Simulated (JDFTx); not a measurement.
Crystal: SnP.

```xyz
2
Lattice="-1.9203 1.9203 3.0350 1.9203 -1.9203 3.0350 1.9203 1.9203 -3.0350" Properties=species:S:1:pos:R:3 pbc="T T T"
Sn    0.0000    0.0000    0.0037
P     0.0000    0.0000    3.4684
```

The cell comes from a database or a generator and needn't be the stable form of this composition.

| Quantity | Value |
| --- | --- |
| Program | JDFTx 1.7.0 (patched build) |
| Task | single point |
| Functional | PBE |
| Potentials or basis | PseudoDojo-SR-PBE-0.5-standard |
| Cutoff | 980 eV |
| Density cutoff | 3918 eV |
| k mesh | 10 × 10 × 10 |
| Occupations | fermi-dirac, width 0.05 eV |
| Spin | no spin polarisation |

On this cell: pressure 1.6 GPa; largest force 0.135 eV/Å; band gap on the k mesh none (metal or under the smearing width).

The same run follows on a disturbed copy (atoms moved at random, drawn with an rms of 0.05 Å):

```
Sn P
1.0
    -1.92034    1.92034    3.03504
     1.92034   -1.92034    3.03504
     1.92034    1.92034   -3.03504
Sn P
1 1
Direct
  0.98852 0.01258 0.00128
  0.57752 0.56686 0.99011
```

**Question.** What does the disturbed cell give?

**Answer.** The energy (extrapolated to zero smearing) moves by +13.8 meV/atom; pressure 2.3 GPa; largest force 0.519 eV/Å; band gap on the k mesh none (metal or under the smearing width).

Forces in eV/Å, atoms in the order of the input:
```
Sn  -0.317  0.170  0.374
P    0.317 -0.170 -0.374
```

Stress tensor (GPa, compression positive):
```
 1.84 -0.55 -0.22
-0.55  1.86  0.11
-0.22  0.11  3.22
```

Caveats: forces may be off by hundredths of an eV/Å; the empty levels aren't tightly converged.

Cost: of two timed runs behind this (PBE single point; inputs of 2 atoms), the shorter took 5.8 min of wall time and the longer 29 min, on one thread of Arm Neoverse V1. Launch command: `jdftx -c 1 -i SnP.in -o SnP.out`. The hosts were shared with other jobs.
